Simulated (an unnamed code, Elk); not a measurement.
# Core levels of NaI

```yaml
crystal:
  lattice:
    - [0.00000, 3.23640, 3.23640]
    - [3.23640, 0.00000, 3.23640]
    - [3.23640, 3.23640, 0.00000]
  atoms:
    - { symbol: Na, position: [0.00000, 0.00000, 0.00000] }
    - { symbol: I, position: [0.50000, 0.50000, 0.50000] }
```

Atoms are numbered in the order listed.

The cell is COD entry 9008681, as deposited and not checked against the literature; nothing was relaxed.

The calculation used Elk 11.2.3 with local patches, DFT, PBE, all-electron APW+lo, Dirac cores, scalar-relativistic bands.

Sampling and basis: a Γ-centred 7×7×7 k mesh, Fermi–Dirac smearing of 0.0272 eV, R·Kmax = 8 on the mean sphere radius, lmax = 10, no spin polarisation; Elk's stock basis has no local orbital for empty d or f shells, so empty levels can lie too high; the unnamed code's LAPW agrees with Elk's plain run of this crystal within 0.15 eV in the gap (where the two part, Elk's levels and gaps are left out).

Levels are Kohn–Sham eigenvalues in eV below the valence-band top. Cores are solved by the Dirac equation on point nuclei, without Breit or QED terms; the bands are scalar-relativistic. These are initial-state values: measured binding energies are usually larger (except deep s levels of the heaviest atoms), while splittings and shifts carry over better.

I2 (sphere radius 2.60 bohr, 50.99 e inside): 1s 32954.0, 2s 5083.8, 2p1/2 4769.3, 2p3/2 4470.5, 3s 1020.42, 3p1/2 890.41, 3p3/2 834.19, 3d3/2 605.23, 3d5/2 593.41, 4s 173.26, 4p1/2 127.90, 4p3/2 116.96

Task: List the core levels of Na1.

Result: 1s 1027.41.

Task: What are the spin–orbit splittings of the core shells of I2?

Result: 2p 298.8 eV, 3p 56.2 eV, 3d 11.8 eV, 4p 10.9 eV.

Shifts from these values (positive: deeper below the valence-band top) under changes of the run:

```json
{"change": "functional AM05", "Na1 1s (eV)": "-5.05", "I2 1s (eV)": "-34.27", "I2 4p3/2 (eV)": "-0.29"}
{"change": "volume scaled by 0.95", "Na1 1s (eV)": "-0.07", "I2 1s (eV)": "+0.05", "I2 4p3/2 (eV)": "+0.06"}
{"change": "volume scaled by 1.05", "Na1 1s (eV)": "+0.08", "I2 1s (eV)": "-0.04", "I2 4p3/2 (eV)": "-0.05"}
{"change": "functional LDA", "Na1 1s (eV)": "-5.79", "I2 1s (eV)": "-36.75", "I2 4p3/2 (eV)": "-0.34"}
```

Wall time of the runs with 2 atoms in the input: unnamed code, 5.8 s. They ran on one thread of Arm Neoverse N1 or Intel Xeon 6975P-C (Granite Rapids), where recorded. Some hosts were shared with other jobs. The unnamed code was a development build.
